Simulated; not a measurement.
Crystal: AlRh.

```xyz
2
Lattice="2.9773 0.0000 0.0000 0.0000 2.9773 0.0000 0.0000 0.0000 2.9773" Properties=species:S:1:pos:R:3 pbc="T T T"
Rh    1.4887    1.4887    1.4887
Al    0.0000    0.0000    0.0000
```

The cell comes from a database or a generator and needn't be the stable form of this composition.

Base run:

```yaml
Program: an electronic-structure code
Functional: r2SCAN
Potentials_or_basis: built-in PAW
Cutoff: 500 eV
Density_cutoff: 2000 eV
k_mesh: 9 × 9 × 9
Occupations: fermi-dirac, width 0.05 eV
Spin: no spin polarisation
```

Its results: band gap on the k mesh none (metal or under the smearing width); pressure 0.0 GPa.

Question: The run is repeated on the same cell with these changes: functional from r2SCAN to LDA; cutoff from 500 eV to 420 eV; density cutoff from 2000 eV to 1680 eV. What comes out?

Answer: Band gap on the k mesh none (metal or under the smearing width); pressure -6.2 GPa.

Caveats: the PAW data sets come from PBE, with cores solved anew for the run's functional, which leaves a small shift of forces and pressure.

Not every run made on this cell is shown here.

Wall-clock times with 2 atoms in the input: LDA band structure, 0.88 s; r2SCAN band structure, 2 s. They ran on 2 threads of Arm Neoverse V2. Each time covers all that its run computed. The hosts were shared, and the program was a development build.
